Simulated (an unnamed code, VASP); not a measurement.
## One calculation of TiSi, two programs

INCAR

```
SYSTEM = TiSi
  ALGO = Fast
  EDIFF = 1E-6
  ENCUT = 520
  GGA = PS
  ISIF = 2
  ISMEAR = -1
  LASPH = .TRUE.
  LCHARG = .FALSE.
  LDAU = .TRUE.
  LDAUJ = 0 0
  LDAUL = 2 -1
  LDAUPRINT = 1
  LDAUTYPE = 2
  LDAUU = 6 0
  LMAXMIX = 4
  LREAL = .FALSE.
  LWAVE = .FALSE.
  NELM = 100
  PREC = Accurate
  SIGMA = 0.05
```

The input KPOINTS:

```
k-points
0
G
  7 10 10
  0 0 0
```

File POSCAR:

```
TiSi
1.0
    3.7989490000      0.0000000000      0.0000000000
    0.0000000000      1.8066970000      2.1394810000
    0.0000000000     -1.8066970000      2.1394810000
Ti Si
1 1
Direct
    0.0000000000      0.0448360000      0.0448360000
    0.5000000000      0.5566640000      0.5566640000
```

The input input.yaml:

```yaml
crystal:
  lattice:
    - [3.798949, 0.0, 0.0]
    - [0.0, 1.806697, 2.139481]
    - [0.0, -1.806697, 2.139481]
  atoms:
    - { symbol: Ti, position: [0.0, 0.044836, 0.044836] }
    - { symbol: Si, position: [0.5, 0.556664, 0.556664] }
hamiltonian:
  xc: pbesol
  pseudopotentials: { kind: paw }
  hubbard: { sites: [{ species: Ti, l: d, u_eff: 6.0 }] }
kpoints:
  mp_grid: { grid: [7, 10, 10] }
scf:
  occupations: { method: fermi_dirac, width: 0.05 }
output:
  forces: true
  stress: true
  eigenvalues: true
```

The cell comes from a database or a generator and needn't be the stable form of this composition.

Alike in both runs: task single point; functional PBEsol; k mesh 7 × 10 × 10; occupations fermi-dirac, width 0.05 eV; no spin polarisation; Hubbard terms Ti d U = 6 eV.

|  | VASP | unnamed code |
| --- | --- | --- |
| version | VASP 6.6.1 | unnamed code |
| potentials or method | VASP PAW PBE potentials, release 64 (Ti_sv, Si) | unnamed-code PAW |
| plane-wave cutoff (eV) | 520 | 420 |
| valence electrons in the cell | 16 | 16 |

|  | VASP | unnamed code | unnamed code less VASP |
| --- | --- | --- | --- |
| gap on the k mesh at the Fermi level (eV) | none | none | - |
| pressure (GPa) | 6.5 | 8.1 | +1.57 |
| largest component of the traceless stress (GPa) | 2.04 | 3.72 | +1.685 |
| rms of the force components (eV/Å) | 0.037 | 0.050 | +0.0139 |

The programs project onto different local orbitals, so the same U acts differently. Atom by atom the forces differ by 0.014 eV/Å (rms over components). A gap of «none» marks a metal or a gap that the smearing closes.

Caveats: U without spin polarisation on a metal has little footing; the U is typed as a test and isn't derived for this compound; the PAW data sets were made with another functional, which shifts forces and pressure a little (VASP); the PAW data sets come from PBE, with cores solved anew for the run's functional, which leaves a small shift of forces and pressure (unnamed code).

How long it took:

|  | VASP | unnamed code |
| --- | --- | --- |
| wall time | not given | 5.1 s |
| run on | 1 core | 2 threads |
| processor | Intel Xeon Platinum 8488C (Sapphire Rapids) | Arm Neoverse V1 |
| launch command | `mpirun -np 1 vasp_std > vasp.out` | `dft run input.yaml --threads 2 --pin off --max-ram 5632MiB --backend cpu --events-out ev --progress --plain --runs-dir out` |

Each time is that of a single run on a shared host, so it is rough. A run may also have computed things that aren't shown. The unnamed code was a development build.
